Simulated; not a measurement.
## CuO (Tenorite): the effect of strain

CuO (Tenorite):

```
CELL_PARAMETERS angstrom
2.25086 -1.64486 0.00000
2.25086 1.64486 0.00000
-0.82613 0.00000 5.05944
ATOMIC_POSITIONS crystal
Cu 0.49680 0.00320 0.50000
Cu 0.00320 0.49680 0.00000
O 0.40560 0.57140 0.75370
O 0.57140 0.40560 0.25370
```

Alike in all runs:

| Item | Value |
| --- | --- |
| Program | unnamed code |
| Task | band structure |
| Functional | PBEsol |
| Potentials or basis | built-in PAW |
| Cutoff | 420 eV (not typed: the program's choice for these potentials) |
| k mesh | 8 × 8 × 5 |
| Occupations | fermi-dirac, width 0.05 eV |
| Spin | no spin polarisation |
| Kind of strain | biaxial |
| Path | [["G", "Y", "F", "L", "I"], ["I1", "Z", "F1"], ["Y", "X1"], ["X", "G", "N"], ["M", "G"]] |
| Points for each segment of the path | 14 |

```csv
strain,pressure (GPa),largest force (eV/Å)
-0.04,12.6,0.92
-0.02,?,?
-0.01,0.6,0.77
0,-2.7,0.76
0.01,-5.7,0.75
0.02,-8.4,0.74
0.04,-13.0,0.74
```

Task: What does the run with strain -0.02 give?

Result: Pressure 4.2 GPa; largest force 0.81 eV/Å.

Worked out: A parabola through the other rows of the pressure, of slope -382 GPa per unit of strain there, gives 4.3 GPa, against the run's 4.2. A parabola through the other rows of the largest force, of slope -3.94 eV/Å per unit of strain there, gives 0.82 eV/Å, against the run's 0.81.

Caveats: the run has no spin polarisation; the PAW data sets come from PBE, with cores solved anew for the run's functional, which leaves a small shift of forces and pressure.

Run times: 7 timed runs behind this (PBEsol band structure; inputs of 4 atoms) took 15 to 19 s of wall time each (median 15 s), on 2 threads of Arm Neoverse V1. Launch command: `dft run input.yaml --threads 2 --pin off --max-ram 5632MiB --backend cpu --events-out ev --progress --plain --runs-dir out`. The hosts were shared with other jobs. The program was a development build.
